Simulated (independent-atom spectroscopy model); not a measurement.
**In₂FeS₄: electron backscattering and penetration**

Material: In₂FeS₄, density 4.618 g/cm³ (from a cell in the Crystallography Open Database). Monte Carlo simulation with 6000 electron tracks, free-atom Dirac elastic cross sections and the Joy-Luo stopping power; no straggling, secondaries or channelling.

Beam tilt 45° from the normal.

```tsv
beam (keV)	backscatter coefficient	mean exit energy / beam energy	depth holding 99 % of tracks (nm)	median deposition depth (nm)	radius holding 90 % of exits (nm)
3	0.41	0.71	92	25	54
5	0.41	0.73	200	55	120
20	0.43	0.74	1900	530	1200
```

Run: 0.69 s of CPU time on 1 thread of Intel(R) Xeon(R) Processor @ 2.60GHz (shared host), peak memory 0.87 GiB.
